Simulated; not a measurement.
**Ti₈C₅ — coordination and 49Ti quadrupole coupling**

Cell: a Materials Project structure (computed, not necessarily an observed phase), taken as it stands.

Space group R-3m:H (No. 166); a = 6.1284, c = 14.8397 Å, γ = 120.00°.

| site | Wyckoff | site symmetry | x | y | z |
| --- | --- | --- | --- | --- | --- |
| Ti1 | 18h | .m | 0.8288 | 0.1712 | 0.4208 |
| Ti7 | 6c | 3m | 0.0000 | 0.0000 | 0.2446 |
| C9 | 9d | .2/m | 0.8333 | 0.6667 | 0.1667 |
| C12 | 3b | -3m | 0.0000 | 0.0000 | 0.5000 |
| C13 | 3a | -3m | 0.0000 | 0.0000 | 0.0000 |

One atom of each set is listed; the run and its k-mesh use a cell of 13 atoms with edges of 6.08, 6.08, 6.08 Å.

Computed with an electronic-structure code: DFT, PBE, plane waves and PAW (field gradients read without the response of the frozen cores, which leaves them typically 4 to 6 % off), scalar-relativistic, 420 eV cutoff, Γ-centred 7×7×7 k-points, Fermi–Dirac smearing 0.05 eV.

Q(49Ti) = 247.0 mb.

Q: Order the Ti environments from the weakest to the strongest quadrupole coupling.
A. Ti7: 3 C at 2.11 Å
B. Ti1: 4 C at 2.10–2.16 Å

A: A (5.73 MHz, η = 0.00), B (25.4 MHz, η = 0.22).

An axis of threefold or higher order runs through Ti7, so V_zz lies along it and η is zero.

The run finds no gap above 0.1 eV (a metal, or nearly one), so the gradients can move by 10 % or more with the k-mesh.

Run time: the run behind this (13 atoms in its input) took 23 s on one thread of AMD EPYC 9R14 (Zen 4), with a peak memory of 0.7 GiB. Launch command: `dft run input.yaml --threads 1 --pin off --max-ram 3072MiB --backend cpu --events-out ev --progress --plain --runs-dir out`. The host was shared, so the time is rough. The program was a development build.
